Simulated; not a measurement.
**SCF questions for MgO**

The cell (2 atoms) is MgO as an experimental structure (space group Fm-3m). Source: COD entry 9000495, which need not be the ambient phase.

```xyz
2
Lattice="0.0000 2.1205 2.1205 2.1205 0.0000 2.1205 2.1205 2.1205 0.0000" Properties=species:S:1:pos:R:3 pbc="T T T"
Mg    0.0000    0.0000    0.0000
O     2.1205    2.1205    2.1205
```

Numbers behind element symbols give the atom's place in this list.

Level of theory: DFT, PBE, PAW, plane waves, scalar-relativistic (development build ahead of 0.2.0).

```json
{
 "Plane-wave cutoff": "420 eV",
 "k-point mesh": "8×8×8 (Γ-centred)",
 "Occupations": "Fermi–Dirac smearing, 0.1 eV",
 "Valence electrons": "16",
 "Spin": "off"
}
```

The starting density is a sum of atomic densities corrected by a trained network, so it is already close to self-consistency.

Gaps of semilocal functionals run low against measured ones.

Default run: converged in 6 iterations, with a gap of 4.55 eV on the k-mesh. The search for lower states is off, and runs that name a mixer don't switch to direct minimisation.

(1) Outcome with Anderson, β 1.0, history 4, no preconditioner (limit 80 iterations)?

(2) Change to 1 band beyond the filled ones (limit 80 iterations). Does it converge, and to what?

(3) Change to density-residual threshold 1e-3 eV. Does it converge, and to what?

(4) Outcome with k-point mesh 4x4x4 (limit 80 iterations)?

(5) Rank these settings by the iterations they needed, fewest first.
A. 1 band beyond the filled ones
B. linear mixing, β 0.4, Kerker
C. Anderson, β 1.0, history 4, no preconditioner

Results:

(1) Converged in 5 iterations: the same free energy.

(2) Converged in 6 iterations: the same free energy.

(3) Converged in 6 iterations: the same free energy, the program's other tests kept it going past the loose threshold.

(4) Converged in 6 iterations: free energy shifted by +6.3 meV/atom.

(5) C (5), A (6), B (8).

Timing: 6 timed runs behind this (inputs of 2 atoms) took 0.4 to 4.5 s of wall time each (median 4.5 s), on 2 threads of Intel Xeon Platinum 8259CL (Skylake/Cascade Lake). Launch command: `dft run input.yaml --threads 2 --pin off --max-ram 5120MiB --backend cpu --events-out ev --progress --plain --runs-dir out`. The hosts were shared with other jobs, which can slow a run.
